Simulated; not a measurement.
Space group P-3m1 (No. 164). a = 3.916 Å, b = 3.916 Å, c = 5.266 Å, α = 90.00°, β = 90.00°, γ = 120.00°
```json
{"atom": "Te", "site": "2d", "symmetry": "3m.", "x": "0.3333", "y": "0.6667", "z": "0.2615"}
{"atom": "Rh", "site": "1a", "symmetry": "-3m.", "x": "0.0000", "y": "0.0000", "z": "0.0000"}
```

Equation of state of this Te₂Rh structure (not necessarily the ground state), with shape and atoms relaxed at each volume where symmetry leaves them free. It has no gap at any of these volumes. Method: DFT PBE+D3(BJ), scalar-relativistic, plane waves, PAW.

Settings: cutoff 420 eV, Γ-centred mesh 12×12×8 on the computed 3-atom cell, Gaussian smearing of 0.10 eV; no spin polarisation.

```tsv
V (Å³/atom)	E − E(largest V) (meV/atom)	P (GPa)
20.514	63.38	13.40
21.213	15.45	8.88
21.912	-14.69	5.23
22.612	-30.72	2.28
23.311	-35.57	0.00
24.010	-31.58	-1.75
24.710	-21.00	-3.02
25.642	0.00	-4.10
```

Question: Fit a third-order Birch–Murnaghan equation to E(V).

Answer: V0 = 23.32 Å³/atom, B0 = 65 GPa, B0' = 7.7.

Spin-orbit coupling is left out, which matters for the bands of heavy elements.

Wall time of the runs with 3 atoms in the input, where recorded: PBE+D3(BJ) fixed-volume relaxation (7 runs), 49 to 71 s each; PBE+D3(BJ) cell relaxation, 1.8 min. They ran on one thread of Arm Neoverse V2. Each time covers all that its run computed. The hosts were shared, so the times are rough. The program was a development build.
